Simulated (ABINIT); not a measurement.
Crystal: TaC.

```
Ta C
1.0
     0.00000    2.22300    2.22300
     2.22300    0.00000    2.22300
     2.22300    2.22300    0.00000
Ta C
1 1
Direct
  0.00000 0.00000 0.00000
  0.50000 0.50000 0.50000
```

| Item | Value |
| --- | --- |
| Program | ABINIT 10.8.3 (patched build) |
| Task | single point |
| Functional | PBE |
| Potentials or basis | JTH PAW PBE v2.0 |
| Cutoff | 517 eV |
| k mesh | 10 × 10 × 10 |
| Occupations | fermi-dirac, width 0.05 eV |
| Spin | no spin polarisation |

On this cell: pressure 6.6 GPa; largest force zero by symmetry; band gap on the k mesh none (metal or under the smearing width).

The same run follows on a disturbed copy (atoms moved at random, drawn with an rms of 0.05 Å):

```xyz
2
Lattice="0.0000 2.2230 2.2230 2.2230 0.0000 2.2230 2.2230 2.2230 0.0000" Properties=species:S:1:pos:R:3 pbc="T T T"
Ta   -0.0618   -0.0140   -0.0017
C     2.2275    2.2259    2.2013
```

**Question.** What does the disturbed cell give?

**Answer.** The energy (extrapolated to zero smearing) moves by +17.0 meV/atom; pressure 7.4 GPa; largest force 0.965 eV/Å; band gap on the k mesh none (metal or under the smearing width).

Forces on the atoms (eV/Å):
```
Ta   0.902  0.223 -0.262
C   -0.902 -0.223  0.262
```

Stress tensor (GPa, compression positive):
```
 8.94 -0.01  0.01
-0.01  6.59  0.00
 0.01  0.00  6.66
```

Timing: of two timed runs behind this (PBE single point; inputs of 2 atoms), the shorter needed 16 s of wall time and the longer 2.1 min, on one thread of Arm Neoverse V1. Launch command: `abinit run.abi > log 2>&1`. The hosts were shared with other jobs, which can slow a run.
